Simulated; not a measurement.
## Band structure of Gd

```xyz
1
Lattice="-2.0250 2.0250 2.0250 2.0250 -2.0250 2.0250 2.0250 2.0250 -2.0250" Properties=species:S:1:pos:R:3 pbc="T T T"
Gd    0.0000    0.0000    0.0000
```

The cell comes from COD entry 1522526, which wasn't checked; take it as a given geometry.

Semilocal functionals without a Hubbard term describe localised f shells poorly; where the shell is localised, the real material differs.

Other magnetic orders may lie lower; this is the state that the run reached.

Spin–orbit coupling is left out, though it moves levels of the heavy atoms by tenths of an eV or more.

All numbers below come from DFT, r2SCAN, all-electron LAPW, scalar-relativistic.

The runs use a Γ-centred 11×11×11 k mesh, Fermi–Dirac smearing of 0.08 eV, basis error target 1 meV/atom, spin-polarised from start moments Gd 7 μB, ending with a cell moment of 7.99 μB.

Points in fractions of the reciprocal vectors of this cell: Γ (0, 0, 0), H (0.5, -0.5, 0.5), N (0, 0, 0.5), P (0.25, 0.25, 0.25). The path joins them by straight lines in the order Γ–H–N–Γ–P–H–P–N; legs that retrace an earlier one aren't tabulated. Energies are in eV from the Fermi level.

Task: Metal or insulator at this level of theory?

Result: No gap opens: metallic or semimetallic.

Task: Tabulate bands 6 to 13 of the spin-down channel, counted from the lowest band of the run, along the path.

Result: 
```csv
k (1/Å),point,band 6,band 7,band 8,band 9,band 10,band 11,band 12,band 13
0.00,Γ,-43.20,-20.57,-20.57,-20.57,-3.95,1.44,1.44,1.44
0.31,,-43.18,-20.70,-20.63,-20.63,-3.35,1.36,1.43,1.43
0.62,,-43.14,-20.94,-20.77,-20.77,-1.86,1.00,1.46,1.46
0.93,,-43.09,-21.11,-20.94,-20.94,-0.50,0.10,1.51,1.53
1.24,,-43.05,-21.15,-21.09,-21.09,-0.72,-0.63,1.51,1.54
1.55,H,-43.04,-21.14,-21.14,-21.14,-1.02,-1.02,1.51,1.57
1.77,,-43.05,-21.17,-21.12,-21.09,-0.86,-0.81,1.51,1.54
1.99,,-43.06,-21.24,-21.04,-20.96,-0.51,-0.21,1.42,1.51
2.21,,-43.08,-21.33,-20.95,-20.79,-0.51,0.62,1.31,1.47
2.43,,-43.10,-21.40,-20.87,-20.64,-0.98,1.25,1.35,1.39
2.65,N,-43.10,-21.43,-20.84,-20.59,-1.22,1.23,1.39,1.43
2.87,,-43.11,-21.35,-20.81,-20.59,-1.31,1.28,1.29,1.43
3.09,,-43.14,-21.15,-20.75,-20.58,-1.86,1.12,1.37,1.44
3.31,,-43.16,-20.89,-20.67,-20.58,-2.83,1.26,1.41,1.44
3.53,,-43.19,-20.66,-20.60,-20.58,-3.64,1.40,1.43,1.44
3.75,Γ,-43.20,-20.57,-20.57,-20.57,-3.95,1.44,1.44,1.44
4.01,,-43.18,-20.71,-20.59,-20.59,-3.50,1.39,1.39,1.46
4.28,,-43.15,-21.01,-20.64,-20.64,-2.32,1.21,1.21,1.51
4.55,,-43.12,-21.22,-20.74,-20.74,-0.81,0.94,0.94,1.58
4.82,,-43.10,-21.22,-20.87,-20.87,0.56,0.85,0.85,1.65
5.09,P,-43.10,-21.01,-21.01,-21.01,0.98,0.98,0.98,1.57
5.36,,-43.10,-21.12,-21.12,-20.76,0.41,1.03,1.03,1.59
5.63,,-43.09,-21.18,-21.18,-20.69,0.40,0.69,0.69,1.56
5.90,,-43.07,-21.18,-21.18,-20.83,-0.04,-0.04,1.15,1.54
6.16,,-43.05,-21.16,-21.16,-21.05,-0.74,-0.74,1.50,1.52
6.43,H,-43.04,-21.14,-21.14,-21.14,-1.02,-1.02,1.51,1.57
7.78,P,-43.10,-21.01,-21.01,-21.01,0.98,0.98,0.98,1.57
7.93,,-43.10,-21.14,-20.99,-20.88,0.68,0.87,1.16,1.60
8.09,,-43.10,-21.25,-20.95,-20.76,0.04,0.87,1.31,1.61
8.24,,-43.10,-21.35,-20.90,-20.67,-0.61,0.97,1.38,1.60
8.40,,-43.10,-21.41,-20.85,-20.61,-1.06,1.12,1.39,1.51
8.55,N,-43.10,-21.43,-20.84,-20.59,-1.22,1.23,1.39,1.43
```

Timing: the run behind this took 32 s of wall time on one thread (processor not recorded). The program was a development build.
